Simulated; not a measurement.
Uniaxial strain in Ta5Si3

Cell: an entry of the Crystallography Open Database (COD), its atoms then relaxed with PBE in this cell.

```xyz
16
Lattice="-3.2585 3.2585 5.9365 3.2585 -3.2585 5.9365 3.2585 3.2585 -5.9365" Properties=species:S:1:pos:R:3 pbc="T T T"
Ta    1.0729    4.3314    1.7851
Ta    2.1856    1.0729    1.7851
Ta    2.1856   -1.0729    7.7216
Ta    1.0729    2.1856    7.7216
Ta    1.0729    2.1856    4.1514
Ta    2.1856   -1.0729    4.1514
Ta    2.1856    1.0729   -1.7851
Ta    1.0729    4.3314   -1.7851
Ta    0.0000    0.0000    0.0000
Ta    0.0000    0.0000    5.9365
Si    0.0000    0.0000    2.9683
Si    0.0000    0.0000    8.9047
Si   -0.8480    2.4105    5.9365
Si    0.8480    2.4105    0.0000
Si    4.1065    0.8480    0.0000
Si    2.4105    0.8480    5.9365
```

Sites (sets of like atoms) are named by element and the number of their first atom in this list.

All values are calculated (DFT, PBE, plane waves and PAW, scalar-relativistic, 420 eV cutoff, Γ-centred 8×8×8 k-points, Fermi–Dirac smearing 0.05 eV), not measured.

The cell is stretched along z (the third Cartesian axis of the run's cell), x and y held, and the ions relax again each time. Tension counts as positive.

| strain along z (%) | stress along z (GPa) | stress along x (GPa) |
| --- | --- | --- |
| -3 | -16.1 | -8.8 |
| -2 | ? | ? |
| -1 | -7.4 | -5.5 |
| 0 | -3.5 | -4.0 |
| +1 | 0.2 | -2.5 |
| +2 | 3.5 | -1.1 |
| +3 | 6.7 | 0.2 |

Question: Estimate the row at -2 % from the others.

Answer: stress along z (GPa): -11.6; stress along x (GPa): -7.1. Worked: parabolas through the other 6 rows give -11.6 and -7.1 GPa at -2 %. Their slopes at zero strain are 379 GPa (the stiffness along z) and 149 GPa (the coupling of z to x). They hold at this cell, where the calculated pressure is 3.8 GPa, and with no gap in the run.

All values belong to this cell and structure model.

Timing: 7 timed runs behind this (inputs of 16 atoms) needed 30 to 63 s of wall time each (median 44 s), on 4 threads of Intel Xeon Platinum 8488C (Sapphire Rapids). Launch command: `dft run input.yaml --threads 4 --pin off --max-ram 8192MiB --backend cpu --events-out ev --progress --plain --runs-dir out`. The hosts were shared with other jobs. The program was a development build.
